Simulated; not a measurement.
A plane-wave DFT run (scalar-relativistic PAW potentials unless the input names others): input and command.

```yaml
crystal:
  lattice:
    - [3.1864535276, 0.0, 0.0]
    - [-1.5932267638, 2.7595497029, 0.0]
    - [0.0, 0.0, 7.3001116011]
  atoms:
    - { symbol: W, position: [0.0, 0.0, 0.0] }
    - { symbol: Br, position: [0.3333333333, 0.6666666667, 0.2654680545] }
    - { symbol: Br, position: [0.3333333333, 0.6666666667, 0.7345319455] }
basis:
  ecutwfc: 420
kpoints:
  mp_grid: { grid: [18, 18, 6] }
hamiltonian:
  xc: pbe
  dispersion: d3bj
  hubbard: { sites: [{ species: Br, l: f, u_eff: 4.0 }] }
scf:
  occupations: { method: gaussian, width: 0.1 }
  max_iter: 60
output:
  forces: true
  eigenvalues: true
  stress: true
relax:
  adjacent_minimum: "off"
  f_tol: 0.01
  max_steps: 60
  cell: { stress_tol: 0.1 }
```

```bash
dft run input.yaml --threads 1 --pin off --max-ram 2560MiB --backend cpu --events-out ev --progress --plain --runs-dir out
```

Question: What will the program do with this input?

Answer: The program refuses it, because of a U on a shell that isn't there (hamiltonian.hubbard: not typed → {"sites": [{"species": "Br", "l": "f", "u_eff": 4.0}]}). Without that key it is accepted.

Abridged log:
```
Error: inconsistent input (hamiltonian.hubbard.sites[].l, hamiltonian.hubbard.sites[].shell): the file of Br doesn't list 4f, and it can't be added: PBE doesn't bind the shell 4f of the free atom, whose level lies at +1.13 eV. Type an atom or ion with it (hamiltonian.pseudopotentials.projection_atoms), take another file or name another shell
```